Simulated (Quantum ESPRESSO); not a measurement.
**AgAu under changes of volume**

One of the cells (17.522 Å³/atom); the others are scaled copies at fixed shape and fractional positions:

```
CELL_PARAMETERS angstrom
2.93517 0.00000 0.00000
-1.46758 2.54193 0.00000
0.00000 0.00000 4.69691
ATOMIC_POSITIONS crystal
Au 0.66667 0.33333 0.00000
Ag 0.00000 0.00000 0.50000
```

The cell comes from a database or a generator and needn't be the stable form of this composition.

```yaml
Program: Quantum ESPRESSO 7.5
Functional: LDA
Potentials_or_basis: PseudoDojo 0.4.1 SR LDA standard
Cutoff: 1170 eV
Density_cutoff: 4680 eV
k_mesh: 10 × 10 × 6
Occupations: fermi-dirac, width 0.05 eV
Spin: no spin polarisation
```

| volume (Å³/atom) | energy over the lowest point (meV/atom) | pressure (GPa) |
| --- | --- | --- |
| 16.470 | 0.00 | -1.6 |
| 16.821 | 6.87 | -4.6 |
| 17.171 | 19.85 | -7.2 |
| 17.522 | 38.11 | -9.5 |
| 17.872 | 60.97 | -11.5 |
| 18.223 | ? | ? |
| 18.573 | 118.13 | -14.6 |

Task: What does the run at 18.223 Å³/atom give?

Result: Energy over the lowest point 87.83 meV/atom; pressure -13.1 GPa.

Worked out: A Birch-Murnaghan fit of order 3 (a polynomial in V^(-2/3)) to the other rows has its minimum at 16.30 Å³/atom, just outside them, with B0 = V·E''(V) = 159 GPa and B' = 5.4 at fixed shape and positions, which overstates the stiffness. It gives 87.86 meV/atom at 18.223 Å³/atom, against the run's 87.83, and -dE/dV = -13.1 GPa, against -13.1.

Energies are extrapolated to zero smearing.

Time and hardware: 7 timed runs behind this (LDA single point; inputs of 2 atoms) needed 64 to 66 s of wall time each (median 64 s), on one thread of Arm Neoverse V2. Launch command: `OMP_NUM_THREADS=1 pw.x -in pw.in > pw.out`. The hosts were shared, so the times are rough.
